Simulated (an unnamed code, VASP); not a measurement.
**One calculation of Ta, two programs**

File INCAR:

```
SYSTEM = Ta
PREC = Accurate ; ENCUT = 600
EDIFF = 1E-7 ; ISMEAR = -1
SIGMA = 0.05 ; LREAL = .False.
LASPH = .True. ; NELM = 100
ALGO = Normal ; ISIF = 3
LWAVE = .False. ; LCHARG = .False.
GGA = RP ; IVDW = 12
IBRION = 2 ; NSW = 80
EDIFFG = -0.005
```

File KPOINTS:

```
Automatic mesh
0
Gamma
  11 11 11
  0 0 0
```

File POSCAR:

```
Ta
1.0
   -1.6512800000      1.6512800000      1.6512800000
    1.6512800000     -1.6512800000      1.6512800000
    1.6512800000      1.6512800000     -1.6512800000
Ta
1
Direct
    0.0000000000      0.0000000000      0.0000000000
```

Contents of input.yaml:

```yaml
crystal:
  lattice:
    - [-1.65128, 1.65128, 1.65128]
    - [1.65128, -1.65128, 1.65128]
    - [1.65128, 1.65128, -1.65128]
  atoms:
    - { symbol: Ta, position: [0.0, 0.0, 0.0] }
kpoints:
  mp_grid: { grid: [11, 11, 11] }
scf:
  occupations: { method: fermi_dirac, width: 0.05 }
hamiltonian:
  xc: rpbe
  dispersion: d3bj
  pseudopotentials: { kind: all_electron, lapw: { basis_error: 0.001 } }
output:
  forces: true
  stress: true
relax:
  f_tol: 0.005
  max_steps: 60
  cell: {}
```

Alike in both runs: task relaxation of cell and atoms; functional RPBE; dispersion D3(BJ); k mesh 11 × 11 × 11; occupations fermi-dirac, width 0.05 eV; no spin polarisation.

|  | VASP | unnamed code |
| --- | --- | --- |
| version | VASP 6.6.1 | unnamed code |
| potentials or method | VASP PAW PBE potentials, release 64 (Ta_pv) | all-electron LAPW, scalar-relativistic |
| plane-wave cutoff (eV) | 600 | see its input |

VASP gave:

| Item | Value |
| --- | --- |
| relaxed volume (Å³/atom) | 15.18 |
| relaxed cell length with the largest relative difference (Å) | 2.702 |
| energy change over the relaxation (meV/atom) | -386 |

Question: Estimate the unnamed code's values.

Answer: Relaxed volume (Å³/atom): 15.12; relaxed cell length with the largest relative difference (Å): 2.698; energy change over the relaxation (meV/atom): -396.

The unnamed code ran all-electron here, so the differences hold the error of VASP's frozen core and of both bases.

Caveats: the volume moved by over 15 %; the volume moved by -16 % from the deposited cell, more than functionals usually miss; the PAW data sets were made with another functional, which shifts forces and pressure a little (VASP); pairwise dispersion overbinds metals, which lowers pressure and volume (VASP). The runs have no spin-orbit coupling, so splittings on Ta are missing.

Time and hardware:

- unnamed code: 32 s of wall time on 1 thread of an Arm Neoverse V1, started by `dft run input.yaml --threads 1 --pin off --max-ram 3072MiB --backend cpu --events-out ev --progress --plain --runs-dir out`.

Each run was timed once on a host shared with other jobs, which can slow it. The unnamed code's time covers its whole relaxation, of 6 steps. The unnamed code was a development build. These times show the scale of the cost.
